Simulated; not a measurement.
Crystal: Ta2O5.

```xyz
7
Lattice="3.4008 0.0000 0.0000 -0.0081 3.8602 0.0000 -0.6999 -0.1083 8.1817" Properties=species:S:1:pos:R:3 pbc="T T T"
Ta    1.3540    3.7874    4.4039
Ta    2.3994   -0.0731    8.0193
O     1.4317   -0.0825    6.3326
O     3.0336    3.7603    3.5191
O     1.5357    0.0221    0.8299
O     1.2914    1.8456    4.4828
O     2.6993    1.8519    7.8392
```

The cell comes from a database or a generator and needn't be the stable form of this composition.

```yaml
Program: an electronic-structure code
Task: relaxation of cell and atoms
Functional: PBEsol
Potentials_or_basis: built-in PAW
Cutoff: "420 eV (not typed: the program's choice for these potentials)"
k_mesh: 8 × 7 × 4
Occupations: fermi-dirac, width 0.05 eV
Spin: no spin polarisation
```

At the start: volume 15.34 Å³/atom.

How do energy, volume and symmetry change on relaxing?

It ends after 24 steps and the volume is 13.78 Å³/atom (-10.2 %); space group C2/m (No. 12, to 0.05 Å).

The path:
```tsv
step	energy change (eV)	largest force (eV/Å)	volume (Å³)
1	0.0000	0.4311	107.41
2	-0.0799	0.1382	102.63
3	-0.0881	0.0894	102.48
4	-0.1539	0.2309	100.05
5	-0.3505	0.9103	96.99
6	-0.7208	1.5557	94.12
7	-0.9138	1.0835	94.30
8	-1.0100	0.5714	94.01
9	-1.0679	0.1329	95.65
10	-1.0772	0.0256	95.85
11	-1.0775	0.0061	95.89
12	-1.1557	0.0105	95.89
13	-1.1663	0.0556	96.35
14	-1.1668	0.0520	96.32
15	-1.1667	0.0128	96.36
16	-1.1668	0.0130	96.36
17	-1.1671	0.0185	96.36
18	-1.1670	0.0133	96.39
19	-1.1673	0.0170	96.38
20	-1.1675	0.0312	96.42
21	-1.1676	0.0012	96.43
22	-1.1714	0.0014	96.43
23	-1.1715	0.0023	96.48
24	-1.1718	0.0024	96.48
```

Final structure:
```
Ta O
1.0
     3.82886    0.00492   -0.27131
    -0.00349    3.86991    0.02097
    -1.44084   -0.06649    6.61281
Ta O
2 5
Direct
  0.55902 0.97900 0.46905
  0.85237 0.02100 0.05379
  0.70568 0.00000 0.76143
  0.01996 0.99880 0.39105
  0.39146 0.00120 0.13180
  0.55478 0.49374 0.46270
  0.85673 0.50626 0.06017
```

Caveat: the plane-wave basis is chosen anew once the cell has moved, so the energies of steps on either side of that aren't comparable; the pressure holds a Pulay correction of +0.7 GPa for the finite cutoff; the PAW data sets come from PBE, with cores solved anew for the run's functional, which leaves a small shift of forces and pressure.

Cost: the PBEsol cell relaxation behind this (7 atoms in its input) took 9 min of wall time on 4 threads of Intel Xeon at 2.5 GHz (Skylake/Cascade Lake), with a peak memory of 0.7 GiB. The command was `dft run input.yaml --threads 4 --pin off --max-ram 11264MiB --backend cpu --events-out ev --progress --plain --runs-dir out`. The host was shared with other jobs. The program was a development build.
